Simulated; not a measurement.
Crystal: TiNi.

```
Ni Ti
1.0
     2.98807    0.00000    0.00000
     0.00000    2.98807    0.00000
     0.00000    0.00000    2.98807
Ni Ti
1 1
Direct
  0.00000 0.00000 0.00000
  0.50000 0.50000 0.50000
```

The cell comes from a database or a generator and needn't be the stable form of this composition.

```yaml
Program: an electronic-structure code
Task: relaxation of cell and atoms
Functional: BLYP
Potentials_or_basis: built-in PAW
Cutoff: "420 eV (not typed: the program's choice for these potentials)"
k_mesh: 9 × 9 × 9
Occupations: fermi-dirac, width 0.05 eV
Spin: collinear spin, ferromagnetic start
Starting_moments: "[1.0, 1.0] μB"
```

At the start: volume 13.34 Å³/atom.

Problem. Where does the relaxation end?

Solution. It ends after 6 steps and the volume is 14.12 Å³/atom (+5.8 %); space group Pm-3m (No. 221, to 0.05 Å); moment 0.00 μB per cell.

Step by step:
```tsv
step	energy change (eV)	largest force (eV/Å)	volume (Å³)
1	0.0000	0.0000	26.68
2	-0.0422	0.0000	28.15
3	-0.0423	0.0000	28.22
4	-0.0431	0.0000	28.22
5	-0.0431	0.0000	28.24
6	-0.0431	0.0000	28.24
```

Final structure:
```yaml
crystal:
  lattice:
    - [3.04520, 0.00000, 0.00000]
    - [0.00000, 3.04520, 0.00000]
    - [0.00000, 0.00000, 3.04520]
  atoms:
    - { symbol: Ni, position: [0.00000, 0.00000, 0.00000] }
    - { symbol: Ti, position: [0.50000, 0.50000, 0.50000] }
```

Caveat: the plane-wave basis is chosen anew once the cell has moved, so the energies of steps on either side of that aren't comparable; the PAW data sets come from PBE, with cores solved anew for the run's functional, which leaves a small shift of forces and pressure; the starting moments weren't kept.

Time and hardware: the BLYP cell relaxation behind this (2 atoms in its input) needed 13 s (wall time) on 2 threads of Arm Neoverse V1, with a peak memory of 0.35 GiB. Command: `dft run input.yaml --threads 2 --pin off --max-ram 5632MiB --backend cpu --events-out ev --progress --plain --runs-dir out`. The host was shared, so the time is rough. The program was a development build.
